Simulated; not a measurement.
## LaSi3Rh: the effect of Hubbard term

LaSi3Rh:

```
CELL_PARAMETERS angstrom
-2.13487 2.13487 4.93463
2.13487 -2.13487 4.93463
2.13487 2.13487 -4.93463
ATOMIC_POSITIONS crystal
La 0.99950 0.99950 0.00000
Rh 0.65453 0.65453 0.00000
Si 0.76202 0.26202 0.50000
Si 0.26202 0.76202 0.50000
Si 0.41193 0.41193 0.00000
```

The cell is a database's computed one.

Alike in all runs:

- Program: an electronic-structure code
- Task: projected density of states
- Functional: PBEsol
- Potentials or basis: built-in PAW
- Cutoff: 420 eV (not typed: the program's choice for these potentials)
- k mesh: 9 × 9 × 9
- Occupations: fermi-dirac, width 0.05 eV
- Spin: no spin polarisation
- Hubbard projectors: ortho-atomic (the default)
- Double counting: fll (the default)

```tsv
Hubbard term	pressure (GPa)	largest force (eV/Å)
none	-2.8	0.11
La f U = 1 eV, Rh d U = 1 eV	-2.6	0.09
La f U = 2 eV, Rh d U = 2 eV	-2.5	0.10
La f U = 3 eV, Rh d U = 3 eV	-2.4	0.12
La f U = 4 eV, Rh d U = 4 eV	-2.2	0.15
La f U = 5 eV, Rh d U = 5 eV	?	?
La f U = 6 eV, Rh d U = 6 eV	-1.9	0.21
La f U = 8 eV, Rh d U = 8 eV	-1.6	0.25
```

Q: What does the run with Hubbard term La f U = 5 eV, Rh d U = 5 eV give?

A: Pressure -2.1 GPa; largest force 0.18 eV/Å.

Worked out: A straight line through the other rows of the pressure, of slope 0.148 GPa per eV, gives -2.1 GPa, against the run's -2.1. A parabola through the other rows of the largest force, of slope 0.0247 eV/Å per eV there, gives 0.17 eV/Å, against the run's 0.18.

Caveats: the PAW data sets come from PBE, with cores solved anew for the run's functional, which leaves a small shift of forces and pressure; the density of states is complete only up to the lowest level of the last band computed; the magnetic or orbital state may not be the lowest (some runs); U without spin polarisation on a metal has little footing (some runs); the U is typed as a test and isn't derived for this compound (some runs).

Time and hardware: 8 timed runs behind this (inputs of 5 atoms) took 54 to 77 s of wall time each (median 65 s), on one thread of Intel Xeon at 2.3 GHz. Launch command: `dft run input.yaml --threads 1 --pin off --max-ram 3584MiB --backend cpu --events-out ev --progress --plain --runs-dir out`. The hosts were shared with other jobs. The program was a development build.
